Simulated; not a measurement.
**HgSe: the crystal squeezed far**

An exercise on one series of results from a longer session: the logs are not shown, and one member is left open.

Computed with an electronic-structure code (DFT LDA, with the methods named in each step, unless a step's input says otherwise).

## The starting structure

The structure is cubic, space group Fm-3m (No. 225). The conventional cell has a = 5.809 Å, b = 5.809 Å, c = 5.809 Å, α = 90.00°, β = 90.00°, γ = 90.00°. Hg (site symmetry m-3m) is surrounded by 6 Se at 2.90 Å. Se (site symmetry m-3m) is surrounded by 6 Hg at 2.90 Å.

Structure file:

```
CELL_PARAMETERS angstrom
0.00000 2.90461 2.90461
2.90461 0.00000 2.90461
2.90461 2.90461 0.00000
ATOMIC_POSITIONS crystal
Hg 0.00000 0.00000 0.00000
Se 0.50000 0.50000 0.50000
```

Whether this phase is the stable one at these pressures isn't tested.

Atoms are numbered in the order of the input: Hg1, Se2.

The first run:

Input file input.yaml:

```yaml
crystal:
  lattice:
    - [0.0, 2.904612, 2.904612]
    - [2.904612, 0.0, 2.904612]
    - [2.904612, 2.904612, 0.0]
  atoms:
    - { symbol: Hg, position: [0.0, 0.0, 0.0] }
    - { symbol: Se, position: [0.5, 0.5, 0.5] }
kpoints:
  mp_grid: { grid: [11, 11, 11] }
  band_path:
    path:
      - [0.0, 0.0, 0.0]
      - [0.5, 0.0, 0.5]
      - [0.625, 0.25, 0.625]
      - [0.375, 0.375, 0.75]
      - [0.0, 0.0, 0.0]
      - [0.5, 0.5, 0.5]
      - [0.5, 0.25, 0.75]
      - [0.5, 0.0, 0.5]
    npoints: 14
scf:
  occupations: { method: fermi_dirac, width: 0.05 }
hamiltonian:
  xc: lda
  pseudopotentials: { kind: all_electron, lapw: { basis_error: 0.001 } }
output:
  forces: true
  stress: true
  eigenvalues: true
  populations: true
```

Launch:

```console
$ dft run input.yaml --threads 1 --pin off --max-ram 2048MiB --backend cpu --events-out ev --progress --plain --runs-dir out
```

Steps of the session up to this table: The reference volume, LAPW; Volume scaled by 1, crystal datasets; Volume scaled by 0.65, LAPW; Volume scaled by 0.55, LAPW; Volume scaled by 0.45, LAPW; Volume scaled by 0.45, crystal datasets.

One of the session's tables, all rows but one given; the rest of the session is left out.

```
          method  volume over the first  volume (Å³/atom)  pressure (GPa)
            LAPW                      1            24.506           -6.33
            LAPW                   0.65            15.929           59.38
            LAPW                   0.55            13.478          135.77
            LAPW                   0.45            11.027          309.58
             PAW                      1                 ?               ?
             PAW                   0.65            15.929           59.32
             PAW                   0.55            13.478          135.64
             PAW                   0.45            11.027          309.27
crystal datasets                      1            24.506           -6.33
crystal datasets                   0.45            11.027          309.58
```

**Question.** Estimate the row for PAW, 1.

**Answer.** volume (Å³/atom): 24.506; pressure (GPa): -6.34.

Caveats from the session: Rows by PAW come from runs of the same series that aren't printed here. Warnings in the runs' records: gradients without spin orbit, crystal datasets made.

Timing: 10 timed runs behind this (inputs of 2 atoms) needed 3.4 to 21 s of wall time each (median 6.9 s), on one thread of Intel Xeon Platinum 8488C (Sapphire Rapids). The hosts were shared, and the program was a development build.
